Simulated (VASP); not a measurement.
# AlClO (Pmmn) in VASP: density of states with PBE

Aim: the density of states of AlClO with PBE.

Program: VASP 6.6.1. These are calculated values, not measurements. Logs are shortened: lines on timing, memory, paths and dates and some standing lists are left out, and cuts for length are marked.

## 1. Starting point

It takes space group Pmmn (No. 59, orthorhombic). The conventional cell has a = 3.605 Å, b = 3.615 Å, c = 7.660 Å, α = 90.00°, β = 90.00°, γ = 90.00°. Al (site symmetry mm2) is surrounded by 4 O at 1.81 to 2.06 Å. Around O (site symmetry mm2) lie 4 Al at 1.81 to 2.06 Å. Cl (site symmetry mm2) has 2 Al at 2.52 Å and 1 O at 2.76 Å as nearest neighbours.

## 2. Density of states, PBE

POSCAR

```
AlClO
1.0
    3.6153565200      0.0000000000      0.0000000000
    0.0000000000      3.6053693500      0.0000000000
    0.0000000000      0.0000000000      7.6601614700
Al O Cl
2 2 2
Direct
    0.0000000000      0.5000000000      0.0700000000
    0.5000000000      0.0000000000      0.9300000000
    0.0000000000      0.0000000000      0.9400000000
    0.5000000000      0.5000000000      0.0600000000
    0.0000000000      0.0000000000      0.3000000000
    0.5000000000      0.5000000000      0.7000000000
```

INCAR.step1

```
SYSTEM = AlClO
PREC = Accurate
ENCUT = 520
EDIFF = 1E-6
ISMEAR = -1
SIGMA = 0.048
LREAL = .False.
LASPH = .True.
NELM = 100
ALGO = Normal
ISIF = 2
LWAVE = .False.
LCHARG = .True.
GGA = PE
NBANDS = 25
```

KPOINTS.step1

```
regular mesh
0
Gamma
  7 7 4
  0 0 0
```

INCAR.step2

```
SYSTEM = AlClO
PREC = Accurate
ENCUT = 520
EDIFF = 1E-6
ISMEAR = -5
SIGMA = 0.048
LREAL = .False.
LASPH = .True.
NELM = 100
ALGO = Normal
ISIF = 2
LWAVE = .False.
LCHARG = .False.
GGA = PE
LORBIT = 10
NEDOS = 2001
ICHARG = 11
```

KPOINTS.step2

```
regular mesh
0
Gamma
  11 11 6
  0 0 0
```

Potentials or basis: VASP PAW PBE potentials, release 64 (Al, O, Cl).

Started as:

```
$ cat potpaw_PBE.64/Al/POTCAR potpaw_PBE.64/O/POTCAR potpaw_PBE.64/Cl/POTCAR > POTCAR
$ cp INCAR.step1 INCAR
$ cp KPOINTS.step1 KPOINTS
$ mpirun -np 1 vasp_std > vasp.out
$ cp INCAR.step2 INCAR
$ cp KPOINTS.step2 KPOINTS
$ mpirun -np 1 vasp_std > vasp.out
```

OUTCAR:

```text
SYSTEM = AlClO
   PREC = Accurate
   ENCUT = 520
   EDIFF = 1E-6
   ISMEAR = -5
   LREAL = .False.
   LASPH = .True.
   NELM = 100
   ISIF = 2
   GGA = PE
   LORBIT = 10
   ICHARG = 11

 ion  position               nearest neighbor table
   1  0.000  0.500  0.070-   4 1.81   4 1.81   3 2.06   3 2.06   5 2.52   5 2.52   2 2.77   2 2.77
                             2 2.77   2 2.77
   2  0.500  0.000  0.930-   3 1.81   3 1.81   4 2.06   4 2.06   6 2.52   6 2.52   1 2.77   1 2.77
                             1 2.77   1 2.77
   3  0.000  0.000  0.940-   2 1.81   2 1.81   1 2.06   1 2.06
   4  0.500  0.500  0.060-   1 1.81   1 1.81   2 2.06   2 2.06
   5  0.000  0.000  0.300-   1 2.52   1 2.52
   6  0.500  0.500  0.700-   2 2.52   2 2.52

  LATTYP: Found a simple orthorhombic cell.
 ALAT       =     3.6053693500
 B/A-ratio  =     1.0027700823
 C/A-ratio  =     2.1246537390

  Lattice vectors:

 A1 = (   0.0000000000,  -3.6053693500,   0.0000000000)
 A2 = (   3.6153565200,   0.0000000000,   0.0000000000)
 A3 = (   0.0000000000,   0.0000000000,   7.6601614700)

Analysis of symmetry for initial positions (statically):
=====================================================================
 Subroutine PRICEL returns:
 Original cell was already a primitive cell.

 Routine SETGRP: Setting up the symmetry group for a
 simple orthorhombic supercell.

 Subroutine GETGRP returns: Found  8 space group operations
 (whereof  4 operations were pure point group operations)
 out of a pool of  8 trial point group operations.

The static configuration has the point symmetry C_2v.
 The point group associated with its full space group is D_2h.

Analysis of symmetry for dynamics (positions and initial velocities):
=====================================================================
 Subroutine PRICEL returns:
 Original cell was already a primitive cell.

 Routine SETGRP: Setting up the symmetry group for a
 simple orthorhombic supercell.

 Subroutine GETGRP returns: Found  8 space group operations
 (whereof  4 operations were pure point group operations)
 out of a pool of  8 trial point group operations.

The dynamic configuration has the point symmetry C_2v.
 The point group associated with its full space group is D_2h.

 Subroutine INISYM returns: Found  8 space group operations
 (whereof  4 operations are pure point group operations),
 and found     1 'primitive' translations

----------------------------------------------------------------------------------------

                                     Primitive cell

  volume of cell :      99.8479

  direct lattice vectors                    reciprocal lattice vectors
     3.615356520  0.000000000  0.000000000     0.276597894  0.000000000  0.000000000
     0.000000000  3.605369350  0.000000000     0.000000000  0.277364093  0.000000000
     0.000000000  0.000000000  7.660161470     0.000000000  0.000000000  0.130545551

  length of vectors
     3.615356520  3.605369350  7.660161470     0.276597894  0.277364093  0.130545551

  position of ions in fractional coordinates (direct lattice)
     0.000000000  0.500000000  0.070000000
     0.500000000  0.000000000  0.930000000
     0.000000000  0.000000000  0.940000000
     0.500000000  0.500000000  0.060000000
     0.000000000  0.000000000  0.300000000
     0.500000000  0.500000000  0.700000000

  ion indices of the primitive-cell ions
   primitive index   ion index
                 1           1
                 2           2
                 3           3
                 4           4
                 5           5
                 6           6

----------------------------------------------------------------------------------------

 KPOINTS: regular mesh

Automatic generation of k-mesh.
 Grid dimensions read from file:
 generate k-points for:   11   11    6

 Generating k-lattice:

  Cartesian coordinates                     Fractional coordinates (reciprocal lattice)
     0.025145263  0.000000000  0.000000000     0.090909091  0.000000000  0.000000000
     0.000000000  0.025214918  0.000000000     0.000000000  0.090909091  0.000000000
     0.000000000  0.000000000  0.021757592     0.000000000  0.000000000  0.166666667

  Length of vectors
     0.025145263  0.025214918  0.021757592

  Shift w.r.t. Gamma in fractional coordinates (k-lattice)
     0.000000000  0.000000000  0.000000000

 TETIRR: Found   2169 inequivalent tetrahedra from     4356

 Subroutine IBZKPT returns following result:
 ===========================================

 Found    144 irreducible k-points:

 Following reciprocal coordinates:
            Coordinates               Weight
  0.000000  0.000000  0.000000      1.000000
  0.090909  0.000000  0.000000      2.000000
  0.181818  0.000000  0.000000      2.000000
  0.272727  0.000000  0.000000      2.000000
  0.363636  0.000000  0.000000      2.000000
  0.454545  0.000000  0.000000      2.000000
[... 16 lines left out ...]
  0.363636  0.272727  0.000000      4.000000
  0.454545  0.272727  0.000000      4.000000
 [... further k-points ...]
   k-points           NKPTS =    144   k-points in BZ     NKDIM =    144   number of bands    NBANDS=     20
   number of dos      NEDOS =   2001   number of ions     NIONS =      6
   total plane-waves  NPLWV =  47040
   dimension x,y,z NGX =    28 NGY =   28 NGZ =   60
   dimension x,y,z NGXF=    56 NGYF=   56 NGZF=  120
   ions per type =               2   2   2
   NGX,Y,Z   is equivalent  to a cutoff of  12.88, 12.91, 13.02 a.u.
   NGXF,Y,Z  is equivalent  to a cutoff of  25.75, 25.82, 26.04 a.u.
 SYSTEM =  AlClO
   PREC   = accura    normal or accurate (medium, high low for compatibility)
   ISTART =      0    job   : 0-new  1-cont  2-samecut
   ICHARG =     11    charge: 1-file 2-atom 10-const
   ISPIN  =      1    spin polarized calculation?
   LNONCOLLINEAR =      F non collinear calculations
   LSORBIT =      F    spin-orbit coupling
   LASPH  =      T    aspherical Exc in radial PAW
   ENCUT  =  520.0 eV  38.22 Ry    6.18 a.u.   6.72  6.70 14.24*2*pi/ulx,y,z
   NELM   =    100;   NELMIN=  2; NELMDL=  0     # of ELM steps
   EDIFF  = 0.1E-05   stopping-criterion for ELM
   LREAL  =      F    real-space projection
   EDIFFG = 0.1E-04   stopping-criterion for IOM
   NSW    =      0    number of steps for IOM
   IBRION =     -1    ionic relax: 0-MD 1-quasi-New 2-CG
   NFREE  =      0    steps in history (QN), initial steepest desc. (CG)
   ISIF   =      2    stress and relaxation
   ISYM   =      2    0-nonsym 1-usesym 2-fastsym
   POTIM  = 0.5000    time-step for ionic-motion
   TEBEG  =    0.0;   TEEND  =   0.0 temperature during run
   PSTRESS=    0.0 pullay stress
   NELECT =      32.0000    total number of electrons
   NUPDOWN=      -1.0000    fix difference up-down
   EMIN   =  10.00;   EMAX   =-10.00  energy-range for DOS
   EFERMI =   0.00;   METHOD = LEGACY
   ISMEAR =    -5;   SIGMA  =   0.05  broadening in eV -4-tet -1-fermi 0-gaus
   EFERMI_NEDOS =   21; number of points for ismear=-14 and -15
   IALGO  =     38    algorithm
   IMIX   =      4    mixing-type and parameters
     AMIX     =   0.40;   BMIX     =  1.00
     AMIX_MAG =   1.60;   BMIX_MAG =  1.00
  volume/ion in A,a.u.               =      16.64       112.30
  Fermi-wavevector in a.u.,A,eV,Ry     =   1.120328  2.117113 17.077148  1.255135
  Thomas-Fermi vector in A             =   2.256974
   LORBIT       =     10    0 simple, 1 ext, 2 COOP (PROOUT), +10 PAW based schemes
   GGA     = PE    functional components
   LHFCALC =     F    Hartree Fock is set to
   AEXX    =    0.0000 exact exchange contribution
   IVDW    =     0    specifies the selected vdW correction
   LEPSILON=     F    determine dielectric tensor
   LRPA    =     F    only Hartree local field effects (RPA)
 non-spin polarized calculation
 Fermi weights with tetrahedron method with Bloechl corrections
  energy-cutoff  :      520.00
  volume of cell :       99.85
 maximum number of plane-waves:      2708
 NGX is ok and might be reduce to    28

 number of electron      32.0000017 magnetization

 Free energy of the ion-electron system (eV)
  ---------------------------------------------------
  ext. energy  EPLUGINS =         0.00000000
  ---------------------------------------------------
  free energy    TOTEN  =       -33.41490348 eV

  energy without entropy =      -33.41490348  energy(sigma->0) =      -33.41490348

 E-fermi :   2.1726     XC(G=0):  -9.0059

 val. band max:        2.1701411472   @ k =   0.0000   0.2727   0.5000
 cond. band min:       5.7061740799   @ k =   0.0000   0.0000   0.0000
 fundamental gap:      3.5360329328
 Fermi energy:         2.1726042519

 k-point     1 :       0.0000    0.0000    0.0000
  band No.  band energies     occupation
      1     -18.1612      2.00000
      2     -16.2748      2.00000
      3     -11.1985      2.00000
      4     -11.1010      2.00000
      5      -5.1088      2.00000
      6      -4.2559      2.00000
[... 12 lines left out ...]
     19       9.1308      0.00000
     20       9.3571      0.00000

 k-point     2 :       0.0909    0.0000    0.0000
  band No.  band energies     occupation
      1     -18.1177      2.00000
      2     -16.3014      2.00000
      3     -11.1885      2.00000
      4     -11.0904      2.00000
      5      -5.1547      2.00000
      6      -4.2028      2.00000
[... 12 lines left out ...]
     19       8.9698      0.00000
     20       9.3169      0.00000

 k-point     3 :       0.1818    0.0000    0.0000
  band No.  band energies     occupation
      1     -17.9914      2.00000
      2     -16.3835      2.00000
      3     -11.1602      2.00000
      4     -11.0630      2.00000
      5      -5.2497      2.00000
      6      -4.0451      2.00000
[... 12 lines left out ...]
     19       8.5948      0.00000
     20       9.1161      0.00000

 k-point     4 :       0.2727    0.0000    0.0000
  band No.  band energies     occupation
      1     -17.7931      2.00000
      2     -16.5255      2.00000
      3     -11.1182      2.00000
      4     -11.0301      2.00000
      5      -5.3104      2.00000
      6      -3.8166      2.00000
[... 12 lines left out ...]
     19       8.2474      0.00000
     20       8.7433      0.00000

 k-point     5 :       0.3636    0.0000    0.0000
  band No.  band energies     occupation
      1     -17.5412      2.00000
      2     -16.7278      2.00000
      3     -11.0706      2.00000
      4     -11.0069      2.00000
      5      -5.2705      2.00000
      6      -4.3497      2.00000
[... 12 lines left out ...]
     19       8.1977      0.00000
     20       8.4453      0.00000
[... 353 lines left out ...]
      6      -4.1213      2.00000
[... 12 lines left out ...]
     19       9.5271      0.00000
     20       9.8020      0.00000

 k-point    22 :       0.2727    0.2727    0.0000
  band No.  band energies     occupation
      1     -17.5268      2.00000
      2     -16.6790      2.00000
      3     -10.9442      2.00000
      4     -10.8942      2.00000
      5      -5.7755      2.00000
      6      -4.7364      2.00000
[... 12 lines left out ...]
     19       9.1902      0.00000
     20       9.6234      0.00000

 k-point    23 :       0.3636    0.2727    0.0000
  band No.  band energies     occupation
      1     -17.3317      2.00000
      2     -16.7852      2.00000
      3     -10.8917      2.00000
      4     -10.8594      2.00000
      5      -5.9394      2.00000
      6      -5.2753      2.00000
[... 12 lines left out ...]
     19       9.1479      0.00000
     20       9.3872      0.00000

 k-point    24 :       0.4545    0.2727    0.0000
  band No.  band energies     occupation
      1     -17.1265      2.00000
      2     -16.9374      2.00000
      3     -10.8552      2.00000
      4     -10.8440      2.00000
      5      -5.9082      2.00000
      6      -5.6795      2.00000
[... 12 lines left out ...]
     19       9.3210      0.00000
     20       9.3518      0.00000

 [... further k-points ...]
[... 5 lines left out ...]
  --------------------------------------------------------------------------------------
  -------------------------------------------------------------------------------------
  Total        3.7562476     -8.5641305      0.9675922      0.0000000      0.0000000      0.0000000
  in kB       60.2734404   -137.4216122     15.5261623      0.0000000      0.0000000      0.0000000
  external PRESSURE =     -20.5406698 kB  Pullay stress =       0.0000000 kB

 VOLUME and BASIS-vectors are now :
 -----------------------------------------------------------------------------
  energy-cutoff  :      520.00
  volume of cell :       99.85
      direct lattice vectors                 reciprocal lattice vectors
     3.615356520  0.000000000  0.000000000     0.276597894  0.000000000  0.000000000
     0.000000000  3.605369350  0.000000000     0.000000000  0.277364093  0.000000000
     0.000000000  0.000000000  7.660161470     0.000000000  0.000000000  0.130545551

 POSITION                                       TOTAL-FORCE (eV/Angst)
 -----------------------------------------------------------------------------------
      0.00000      1.80268      0.53621         0.000000      0.000000      2.864453
      1.80768      0.00000      7.12395         0.000000      0.000000     -2.864453
      0.00000      0.00000      7.20055         0.000000      0.000000      0.562922
      1.80768      1.80268      0.45961         0.000000      0.000000     -0.562922
      0.00000      0.00000      2.29805         0.000000      0.000000     -0.406480
      1.80768      1.80268      5.36211         0.000000      0.000000      0.406480
 -----------------------------------------------------------------------------------
    total drift:                                0.000000      0.000000      0.000000

  FREE ENERGIE OF THE ION-ELECTRON SYSTEM (eV)
  ---------------------------------------------------
  free  energy   TOTEN  =       -33.4149034816 eV

  energy  without entropy=      -33.4149034816  energy(sigma->0) =      -33.41490348

 total charge

# of ion       s       p       d       tot
------------------------------------------
    1        0.298   0.348   0.000   0.646
    2        0.298   0.348   0.000   0.646
    3        1.555   3.605   0.000   5.160
    4        1.555   3.605   0.000   5.160
    5        1.602   3.526   0.000   5.128
    6        1.602   3.526   0.000   5.128
--------------------------------------------------
tot          6.909  14.959   0.000  21.868
```

Wall time 3.1 min (1 thread of Intel Xeon Platinum 8488C (Sapphire Rapids), shared host); peak memory 0.38 GiB.

What came out:

| Quantity | Value |
| --- | --- |
| Valence electrons inside the program's atomic spheres | Al 0.65; O 5.16; Cl 5.13 |

States per cell in windows of 1 eV (zero at the valence-band top; states under -8 eV left out):
| from (eV) | total | Cl5_p | Cl6_p | O3_p | O4_p | Al1_s | Al2_s |
| --- | --- | --- | --- | --- | --- | --- | --- |
| -8.0 | 1.96 | 0.01 | 0.01 | 0.46 | 0.46 | 0.10 | 0.10 |
| -7.0 | 1.47 | 0.01 | 0.01 | 0.36 | 0.36 | 0.04 | 0.04 |
| -6.0 | 1.94 | 0.04 | 0.04 | 0.48 | 0.48 | 0.02 | 0.02 |
| -5.0 | 3.06 | 0.12 | 0.12 | 0.74 | 0.74 | 0.02 | 0.02 |
| -4.0 | 2.91 | 0.07 | 0.07 | 0.86 | 0.86 | 0.01 | 0.01 |
| -3.0 | 1.78 | 0.40 | 0.40 | 0.11 | 0.11 | 0.01 | 0.01 |
| -2.0 | 4.32 | 1.17 | 1.17 | 0.14 | 0.14 | 0.01 | 0.01 |
| -1.0 | 5.83 | 1.68 | 1.68 | 0.31 | 0.31 | 0.00 | 0.00 |
| 0.0 | 0.00 | 0.00 | 0.00 | 0.00 | 0.00 | 0.00 | 0.00 |
| 1.0 | 0.00 | 0.00 | 0.00 | 0.00 | 0.00 | 0.00 | 0.00 |
| 2.0 | 0.00 | 0.00 | 0.00 | 0.00 | 0.00 | 0.00 | 0.00 |
| 3.0 | 0.06 | 0.00 | 0.00 | 0.00 | 0.00 | 0.01 | 0.01 |
| 4.0 | 0.75 | 0.03 | 0.03 | 0.02 | 0.02 | 0.10 | 0.10 |
| 5.0 | 1.81 | 0.07 | 0.07 | 0.10 | 0.10 | 0.20 | 0.20 |
| 6.0 | 2.52 | 0.11 | 0.11 | 0.09 | 0.09 | 0.14 | 0.14 |
| 7.0 | 2.36 | 0.09 | 0.09 | 0.11 | 0.11 | 0.05 | 0.05 |

Caveat: this functional lacks dispersion, which binds the layers, so the pressure and a relaxed spacing across them are unreliable.
